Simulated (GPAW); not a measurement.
# WO3 (Pm-3m) in GPAW: notebook

Aim: see how the results for WO3 move with the level of theory and the settings. Levels: PBEsol+U, PBEsol. Tasks: band structure, dielectric tensor, G0W0 quasiparticle levels.

Everything below comes from runs of GPAW 26.7.0. Logs are shortened: lines on timing, memory, paths and dates and some standing lists are left out, and cuts for length are marked. The log counts tension as positive stress, the text compression.

**1. The structure**

The structure is cubic, space group Pm-3m (No. 221). The conventional cell has a = 3.806 Å, b = 3.806 Å, c = 3.806 Å, α = 90.00°, β = 90.00°, γ = 90.00°. W (site symmetry m-3m) is surrounded by 6 O at 1.90 Å. O (site symmetry 4/mmm) is surrounded by 2 W at 1.90 Å.

The cell comes from a database or a generator and needn't be the stable form of this composition.

**2. Band structure, PBEsol+U**

Contents of run.py:

```python
from ase import Atoms
from ase.dft.bandgap import bandgap
from ase.io import write
from ase.units import GPa
from gpaw import GPAW, PW, setup_paths

setup_paths.insert(0, '.')

atoms = Atoms(['W', 'O', 'O', 'O'],
              cell=[[3.80620475, 0.0, 0.0],
                    [0.0, 3.80620475, 0.0],
                    [0.0, 0.0, 3.80620475]],
              scaled_positions=[[0.0, 0.0, 0.0],
                                [0.5, 0.0, 0.0],
                                [0.0, 0.5, 0.0],
                                [0.0, 0.0, 0.5]],
              pbc=True)

calc = GPAW(mode=PW(800),
            xc='PBEsol',
            kpts={'size': (7, 7, 7), 'gamma': True},
            occupations={'name': 'fermi-dirac', 'width': 0.05},
            setups={'W': ':d,8.0'},
            nbands=30,
            convergence={'density': 1e-05, 'energy': 1e-05},
            maxiter=150,
            txt='gpaw.txt')
atoms.calc = calc
energy = atoms.get_potential_energy()
forces = atoms.get_forces()
stress = atoms.get_stress()
calc.write('gs.gpw')
write('result.traj', atoms)
print(f'Energy: {energy:.6f} eV')
print('Forces (eV/A):')
print(forces.round(4))
print('Stress (GPa):', (stress / GPa).round(3))
print('Fermi level:', round(calc.get_fermi_level(), 4), 'eV')
print(f'Gap: {bandgap(calc)[0]:.4f} eV, direct: {bandgap(calc, direct=True)[0]:.4f} eV')

path = atoms.cell.bandpath('GXMGRX,MR', npoints=60, eps=1e-4)
bs_calc = calc.fixed_density(kpts=path, symmetry='off', nbands=45,
                             convergence={'bands': 'CBM+6.0', 'eigenstates': 1e-6}, txt='bands.txt')
bs = bs_calc.band_structure()
bs.write('bs.json')
print(f'Gap on the path: {bandgap(bs_calc)[0]:.4f} eV')
```

Potentials or basis: PAW data sets generated in the run's folder for this functional, pw.

Started as:

```sh
> gpaw-setup -f PBEsol O W
> OMP_NUM_THREADS=1 python run.py
```

gpaw.txt:

```text
__  _  _
 | _ |_)|_||  |
 |__||  | ||/\| - 26.7.0

Input parameters:
  mode=PW(ecut=800.0),
  convergence={'density': 1e-05, 'energy': 1e-05},
  kpts=MonkhorstPack(size=(7, 7, 7), gamma=True),
  maxiter=150,
  nbands=30,
  occupations=Occupations(name='fermi-dirac', width=0.05),
  setups={'W': ':d,8.0'},
  xc=XC(name='PBEsol')

Diagonalizing LCAO Hamiltonian
Converting LCAO to pw mode
   .--------.
  /|        |
 * |        |
 | |        |
 | |        |
 O .--------.
 |O        /
 W---O----*

Atoms  # Å, Bohr magnetons
|   | symbol |        x |        y |        z |    initial magnetic moments |
|---|--------|----------|----------|----------|-----------------------------|
| 0 |      W | 0.000000 | 0.000000 | 0.000000 | ( 0.0000,  0.0000,  0.0000) |
| 1 |      O | 1.903102 | 0.000000 | 0.000000 | ( 0.0000,  0.0000,  0.0000) |
| 2 |      O | 0.000000 | 1.903102 | 0.000000 | ( 0.0000,  0.0000,  0.0000) |
| 3 |      O | 0.000000 | 0.000000 | 1.903102 | ( 0.0000,  0.0000,  0.0000) |

Unit cell  # Å
| periodic |        x |        y |        z |  lengths |    angles |
|----------|----------|----------|----------|----------|-----------|
|      yes | 3.806205 | 0.000000 | 0.000000 | 3.806205 | 90.000000 |
|      yes | 0.000000 | 3.806205 | 0.000000 | 3.806205 | 90.000000 |
|      yes | 0.000000 | 0.000000 | 3.806205 | 3.806205 | 90.000000 |

Number of symmetries: 48
Symmetry operations  # r_c * U_cc + t_c -> r_c
|    | kind |            matrix            |
|----|------|------------------------------|
|  0 |  E   |  1, 0, 0,  0, 1, 0,  0, 0, 1 |
|  1 |  σ   |  1, 0, 0,  0, 1, 0,  0, 0,-1 |
|  2 |  σ   |  1, 0, 0,  0, 0, 1,  0, 1, 0 |
|  3 |  C4  |  1, 0, 0,  0, 0, 1,  0,-1, 0 |
|  4 |  C4  |  1, 0, 0,  0, 0,-1,  0, 1, 0 |
|  5 |  σ   |  1, 0, 0,  0, 0,-1,  0,-1, 0 |
|  6 |  σ   |  1, 0, 0,  0,-1, 0,  0, 0, 1 |
|  7 |  C2  |  1, 0, 0,  0,-1, 0,  0, 0,-1 |
|  8 |  σ   |  0, 1, 0,  1, 0, 0,  0, 0, 1 |
|  9 |  C2  |  0, 1, 0,  1, 0, 0,  0, 0,-1 |
| 10 |  C3  |  0, 1, 0,  0, 0, 1,  1, 0, 0 |
| 11 |  S6  |  0, 1, 0,  0, 0, 1, -1, 0, 0 |
| 12 |  S6  |  0, 1, 0,  0, 0,-1,  1, 0, 0 |
| 13 |  C3  |  0, 1, 0,  0, 0,-1, -1, 0, 0 |
| 14 |  C4  |  0, 1, 0, -1, 0, 0,  0, 0, 1 |
| 15 |  S4  |  0, 1, 0, -1, 0, 0,  0, 0,-1 |
| 16 |  C3  |  0, 0, 1,  1, 0, 0,  0, 1, 0 |
| 17 |  S6  |  0, 0, 1,  1, 0, 0,  0,-1, 0 |
| 18 |  σ   |  0, 0, 1,  0, 1, 0,  1, 0, 0 |
| 19 |  C4  |  0, 0, 1,  0, 1, 0, -1, 0, 0 |
| 20 |  C2  |  0, 0, 1,  0,-1, 0,  1, 0, 0 |
| 21 |  S4  |  0, 0, 1,  0,-1, 0, -1, 0, 0 |
| 22 |  S6  |  0, 0, 1, -1, 0, 0,  0, 1, 0 |
| 23 |  C3  |  0, 0, 1, -1, 0, 0,  0,-1, 0 |
| 24 |  S6  |  0, 0,-1,  1, 0, 0,  0, 1, 0 |
| 25 |  C3  |  0, 0,-1,  1, 0, 0,  0,-1, 0 |
| 26 |  C4  |  0, 0,-1,  0, 1, 0,  1, 0, 0 |
| 27 |  σ   |  0, 0,-1,  0, 1, 0, -1, 0, 0 |
| 28 |  S4  |  0, 0,-1,  0,-1, 0,  1, 0, 0 |
| 29 |  C2  |  0, 0,-1,  0,-1, 0, -1, 0, 0 |
| 30 |  C3  |  0, 0,-1, -1, 0, 0,  0, 1, 0 |
| 31 |  S6  |  0, 0,-1, -1, 0, 0,  0,-1, 0 |
| 32 |  C4  |  0,-1, 0,  1, 0, 0,  0, 0, 1 |
| 33 |  S4  |  0,-1, 0,  1, 0, 0,  0, 0,-1 |
| 34 |  S6  |  0,-1, 0,  0, 0, 1,  1, 0, 0 |
| 35 |  C3  |  0,-1, 0,  0, 0, 1, -1, 0, 0 |
| 36 |  C3  |  0,-1, 0,  0, 0,-1,  1, 0, 0 |
| 37 |  S6  |  0,-1, 0,  0, 0,-1, -1, 0, 0 |
| 38 |  σ   |  0,-1, 0, -1, 0, 0,  0, 0, 1 |
| 39 |  C2  |  0,-1, 0, -1, 0, 0,  0, 0,-1 |
| 40 |  σ   | -1, 0, 0,  0, 1, 0,  0, 0, 1 |
| 41 |  C2  | -1, 0, 0,  0, 1, 0,  0, 0,-1 |
| 42 |  C2  | -1, 0, 0,  0, 0, 1,  0, 1, 0 |
| 43 |  S4  | -1, 0, 0,  0, 0, 1,  0,-1, 0 |
| 44 |  S4  | -1, 0, 0,  0, 0,-1,  0, 1, 0 |
| 45 |  C2  | -1, 0, 0,  0, 0,-1,  0,-1, 0 |
| 46 |  C2  | -1, 0, 0,  0,-1, 0,  0, 0, 1 |
| 47 |  i   | -1, 0, 0,  0,-1, 0,  0, 0,-1 |

BZ-sampling:
  Number of BZ points: 343
  Number of IBZ points: 20

  Monkhorst-Pack size: [7, 7, 7]
  Monkhorst-Pack shift: [0, 0, 0]

K-points  # in reciprocal-cell coordinates
|     |                                coordinates |     weight |
|-----|--------------------------------------------|------------|
|   0 | (  0.00000000,   0.00000000,   0.00000000) | 0.00291545 |
|   1 | (  0.14285714,   0.00000000,   0.00000000) | 0.01749271 |
|   2 | (  0.14285714,   0.14285714,   0.00000000) | 0.03498542 |
|   3 | (  0.14285714,   0.14285714,   0.14285714) | 0.02332362 |
|   4 | (  0.28571429,   0.00000000,   0.00000000) | 0.01749271 |
|   5 | (  0.28571429,   0.14285714,   0.00000000) | 0.06997085 |
|   6 | (  0.28571429,   0.14285714,   0.14285714) | 0.06997085 |
|   7 | (  0.28571429,   0.28571429,   0.00000000) | 0.03498542 |
|   8 | (  0.28571429,   0.28571429,   0.14285714) | 0.06997085 |
|   9 | (  0.28571429,   0.28571429,   0.28571429) | 0.02332362 |
| ... |                                            |            |
|  19 | (  0.42857143,   0.42857143,   0.42857143) | 0.02332362 |

Plane wave coefficients: 2897
Cutoff: 800.0 eV

Spin-components: 1 (collinear spins)
Bands:           30
Projectors:      21
Spin-degeneracy: 2
Datatype:        complex128

Parallelization:
  kpt:    1
  domain: 1
  band:   1

Density:
  Valence electrons: 32.0
  Components: 1
  Grid points: [25 25 25]
  Charge: 0.0  # |e|

Potential:
  Grid points: [25 25 25]

species:
  W:
    name:    Tungsten
    Z:       74.0
    valence: 14
    core:    60
    charge:  0.0  # [|e|]
    Hubbard: {U: 8.0,  # eV
              l: 2,
              scale: True}
    compensation charges:
      type: gauss
      rc: 0.40  # [Å]
      lmax: 2
    cutoffs:
      filter: 2.36  # [Å]
      core: 3.02  # [Å]
    projectors
    | kind |    occ | energy [eV] | rcut [Å] |
    |------|--------|-------------|----------|
    |   5s |  2.000 |     -78.864 |    1.344 |
    |   6s |  2.000 |      -5.730 |    1.344 |
    |   5p |  6.000 |     -43.252 |    1.355 |
    |   6p |  0.000 |      -1.338 |    1.355 |
    |   5d |  4.000 |      -4.526 |    1.228 |
    |    d |        |      22.686 |    1.228 |

    Using partial waves for W as LCAO basis

  O:
    name:    Oxygen
    Z:       8.0
    valence: 6
    core:    2
    charge:  0.0  # [|e|]
    compensation charges:
      type: gauss
      rc: 0.21  # [Å]
      lmax: 2
    cutoffs:
      filter: 1.17  # [Å]
      core: 0.83  # [Å]
    projectors
    | kind |    occ | energy [eV] | rcut [Å] |
    |------|--------|-------------|----------|
    |   2s |  2.000 |     -23.808 |    0.688 |
    |   2p |  4.000 |      -8.972 |    0.598 |
    |    s |        |       3.404 |    0.688 |
    |    p |        |      18.239 |    0.598 |
    |    d |        |       0.000 |    0.619 |

    Using partial waves for O as LCAO basis

Reference energy: -444744.671983  # eV

eigensolver:
  PPCG
  Converge bands: occupied
  niter=2

density mixing:
  MSR1-Mixer
  Pratt-step length: 0.05
  Maximum mixing coefficient: 0.75
  Old densities: 10
  SVD Regularization: 0.005
  Good broyden scale: 1.0
  Trust region scale: 1.0
  Backstep threshold: 4.0
  History deletion threshold: 6.0
  Fourier metric: weight=20.0, sigma=0.015

occupation numbers:
  Fermi-Dirac:
    width: 0.0500  # eV

poisson solver:
  ecut: 6400.0  # eV

xc functional:
  name: PBEsol with 2 nearest neighbor stencil

convergence criteria:
- Maximum integral of absolute [dens]ity change: 1e-05 electrons / valence electron
- Maximum [total energy] change in last 3 cyles: 1e-05 eV / valence electron
- Maximum integral of absolute [eigenst]ate change: 4e-08 eV^2 / valence electron
maximum number of iterations: 150

SCF iterations
|iter     | |      energy | eigst |  dens |
|---------|-|-------------|-------|-------|
|iter:   1| |  -35.646331 | +0.03 |       |
|iter:   2| |  -33.603835 | -1.88 | -0.75 |
|iter:   3| |  -28.572224 | -0.85 | -0.80 |
|iter:   4| |  -28.525835 | -2.51 | -1.50 |
|iter:   5| |  -28.567683 | -3.13 | -1.75 |
|iter:   6| |  -28.566254 | -4.12 | -2.42 |
|iter:   7| |  -28.570409 | -4.74 | -2.78 |
|iter:   8| |  -28.571043 | -5.22 | -3.13 |
|iter:   9| |  -28.571067 | -6.44 | -3.73 |
|iter:  10| |  -28.571068c| -7.59c| -4.39 |
|iter:  11| |  -28.571068c| -8.21c| -5.34c|

Converged in 11 steps
Energy contributions relative to reference atoms: (reference = -444744.671983)

Energy contributions:
  Kinetic:           8.303670
  Coulomb:         -17.519440
  Zero:              0.960757
  External:          0.000000
  Xc:              -20.316055
  Entropy:          -0.000000
  Spinorbit:         0.000000
  ----------------------------
  Free energy:     -28.571068
  Extrapolated:    -28.571068

dipole moment: (-35.789718, -35.789718, -35.789718)  # |e|*Ang

Fermi level: 4.126
Eigenvalues  # (at kpt = [0.000, 0.000, 0.000])
| band index |      eig [eV] | occ [0-2] |
|------------|---------------|-----------|
|          0 |       -73.073 |     2.000 |
|        ... |               |           |
|          8 |        -0.085 |     2.000 |
|          9 |        -0.085 |     2.000 |
|         10 |         2.083 |     2.000 |
|         11 |         2.083 |     2.000 |
|         12 |         2.083 |     2.000 |
|         13 |         2.129 |     2.000 |
[... 8 lines left out ...]
|         22 |        16.885 |     0.000 |
|         23 |        17.419 |     0.000 |
|        ... |               |           |
|         29 |        25.057 |     0.000 |

Gap: 1.698 eV
Transition (v -> c):
  (s=0, k=19, n=15, [0.43, 0.43, 0.43]) -> (s=0, k=0, n=16, [0.00, 0.00, 0.00])
Direct/indirect transitions are different
Direct gap: 2.811 eV
Transition at: (s=0, k=0, n=15, [0.00, 0.00, 0.00])

Forces  # eV/Ang
|        x |        y |        z |
|----------|----------|----------|
| -0.00000 | -0.00000 |  0.00000 |  # W    0
|  0.00000 | -0.00000 | -0.00000 |  # O    1
| -0.00000 |  0.00000 |  0.00000 |  # O    2
|  0.00000 |  0.00000 |  0.00000 |  # O    3

Stress tensor  # eV/Ang^3
|         x |         y |         z |
|-----------|-----------|-----------|
| -0.004549 |  0.000000 |  0.000000 |
|  0.000000 | -0.004549 |  0.000000 |
|  0.000000 |  0.000000 | -0.004549 |

# Writing to gs.gpw (mode='')
```

It took 69 s on 1 thread of Arm Neoverse V2, shared host; peak memory 0.39 GiB.

What came out:

```yaml
Free_energy: -28.5711 eV
Pressure: 0.7 GPa
Band_gap_on_the_k_mesh: 1.70 eV, indirect (least direct gap 2.81 eV)
Band_gap_along_the_path: 1.63 eV, indirect (least direct gap 2.81 eV)
```

Levels at the corners of the path, in eV from the valence-band top:
```tsv
point	band 13	band 14	band 15	band 16	band 17	band 18	band 19	band 20
Γ	-1.23	-1.18	-1.18	-1.18	1.63	1.63	1.63	4.87
X	-2.56	-1.53	-1.17	-1.17	1.70	4.88	4.92	4.92
M	-2.57	-2.00	-2.00	-0.01	4.95	4.95	6.35	6.45
Γ	-1.23	-1.18	-1.18	-1.18	1.63	1.63	1.63	4.87
R	-5.18	0.00	0.00	0.00	6.47	6.47	6.47	8.95
X	-2.56	-1.53	-1.17	-1.17	1.70	4.88	4.92	4.92
M	-2.57	-2.00	-2.00	-0.01	4.95	4.95	6.35	6.45
R	-5.18	0.00	0.00	0.00	6.47	6.47	6.47	8.95
```

Caveat: spin-orbit coupling is left out, which moves the levels of the heavy elements.

(Continued in part 2 of 2.)
